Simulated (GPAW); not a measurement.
Runs of GPAW 26.7.0 on TiAu. Symmetry: Pm-3m, No. 221, cubic system. The conventional cell has a = 3.254 Å, b = 3.254 Å, c = 3.254 Å, α = 90.00°, β = 90.00°, γ = 90.00°. Au (site symmetry m-3m) is surrounded by 8 Ti at 2.82 Å. Ti (site symmetry m-3m) has 8 Au at 2.82 Å as nearest neighbours. Measurements of this composition are mostly on another form, of space group No. 51.

```csv
task,level,cell,k mesh,cutoff (eV),maxiter,eigensolver,convergence,optimizer,fmax,gap on the mesh (eV),pressure (GPa),relaxed volume (Å³/atom)
single point,BLYP,as given,7 × 7 × 7,500,120,davidson niter=2,default,-,-,none,8.5,-
relaxation of cell and atoms,PBEsol+D3(BJ),relaxed,8 × 8 × 8,600,150,-,density=1e-05 forces=0.0001,BFGS,0.02 eV/Å,none,0.0,(a)
relaxation of cell and atoms,PBEsol+D3,relaxed,8 × 8 × 8,600,150,-,density=1e-05 forces=0.0001,BFGS,0.02 eV/Å,none,0.0,(b)
relaxation of cell and atoms,PBEsol+D4,relaxed,8 × 8 × 8,600,150,-,density=1e-05 forces=0.0001,BFGS,0.02 eV/Å,none,0.0,16.49
relaxation of cell and atoms,PBEsol+D3(BJ)+ATM,relaxed,8 × 8 × 8,600,150,-,density=1e-05 forces=0.0001,BFGS,0.02 eV/Å,none,0.0,16.27
relaxation of cell and atoms,PBEsol,relaxed,8 × 8 × 8,600,150,-,density=1e-05 forces=0.0001,BFGS,0.02 eV/Å,none,0.1,16.71
```

Alike in all rows: potentials or basis PAW data sets generated in the run's folder for this functional, pw; no spin polarisation; smearing fermi-dirac 0.05 eV.

Fill in the values left out.

(a) 16.11; (b) 16.30.

Caveats: with these Cu and Au data sets, volumes or pressures lay over 1.5 % or 2 GPa off other programs in two to four cells of ten; the real-space grid changes only in steps as the cell moves (some runs); pairwise dispersion overbinds metals, which lowers pressure and volume (some runs); the cutoff is short for stress and forces, so pressures can be off by a GPa or more (some runs).

A k mesh can miss the band edges, and the runs leave out spin-orbit coupling on Au.

A gap of «none» marks a metal or a gap under the smearing width.

Timing: 6 timed runs behind this (inputs of 2 atoms) needed 15 to 57 s of wall time each (median 54 s), on one thread of Arm Neoverse V1 or Arm Neoverse V2. Among them: BLYP single point, 15 s; PBEsol cell relaxation, 41 s; PBEsol+D3 cell relaxation, 52 s; PBEsol+D3(BJ) cell relaxation, 56 s; PBEsol+D4 cell relaxation, 57 s. This isn't a like-for-like benchmark. The hosts were shared with other jobs, which can slow a run.
